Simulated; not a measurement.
Crystal: NaFeO2.

```
CELL_PARAMETERS angstrom
1.50900 0.87122 5.33705
-1.50900 0.87122 5.33705
0.00000 -1.74245 5.33705
ATOMIC_POSITIONS crystal
Fe 0.50000 0.50000 0.50000
Na 0.00000 0.00000 0.00000
O 0.23486 0.23486 0.23486
O 0.76514 0.76514 0.76514
```

The cell is a database's computed one.

- Program: an electronic-structure code
- Task: relaxation of cell and atoms
- Functional: PBEsol
- Dispersion: D3(BJ)
- Potentials or basis: built-in PAW
- Cutoff: 420 eV (not typed: the program's choice for these potentials)
- k mesh: 10 × 10 × 10
- Occupations: fermi-dirac, width 0.05 eV
- Spin: collinear spin, ferromagnetic start
- Starting moments: [3.0, 0.0, 0.0, 0.0] μB

At the start: volume 10.52 Å³/atom.

Where does the relaxation end?

It ends after 7 steps and the volume is 10.21 Å³/atom (-3.0 %); space group R-3m (No. 166, to 0.05 Å); moment 4.62 μB per cell.

The path:
| step | energy change (eV) | largest force (eV/Å) | volume (Å³) |
| --- | --- | --- | --- |
| 1 | 0.0000 | 0.0971 | 42.10 |
| 2 | -0.0123 | 0.0731 | 41.52 |
| 3 | -0.0180 | 0.0066 | 40.91 |
| 4 | -0.0180 | 0.0011 | 40.91 |
| 5 | -0.0141 | 0.0007 | 40.91 |
| 6 | -0.0144 | 0.0100 | 40.85 |
| 7 | -0.0141 | 0.0099 | 40.85 |

Final structure:
```
Fe Na O
1.0
     1.49040    0.86048    5.30868
    -1.49040    0.86048    5.30868
     0.00000   -1.72096    5.30868
Fe Na O
1 1 2
Cartesian
  0.0000 0.0000 7.9630
  0.0000 0.0000 0.0000
  0.0000 0.0000 3.7444
  0.0000 0.0000 12.1817
```

Caveat: the plane-wave basis is chosen anew once the cell has moved, so the energies of steps on either side of that aren't comparable; the pressure holds a Pulay correction of +0.6 GPa for the finite cutoff; a cell with one magnetic atom can't hold antiferromagnetic order, which such compounds often take; the PAW data sets come from PBE, with cores solved anew for the run's functional, which leaves a small shift of forces and pressure.

Run time: the PBEsol+D3(BJ) cell relaxation behind this (4 atoms in its input) took 25 s of wall time on 2 threads of Intel Xeon Platinum 8488C (Sapphire Rapids), with a peak memory of 0.55 GiB. Command: `dft run input.yaml --threads 2 --pin off --max-ram 5632MiB --backend cpu --events-out ev --progress --plain --runs-dir out`. The host was shared with other jobs. The program was a development build.
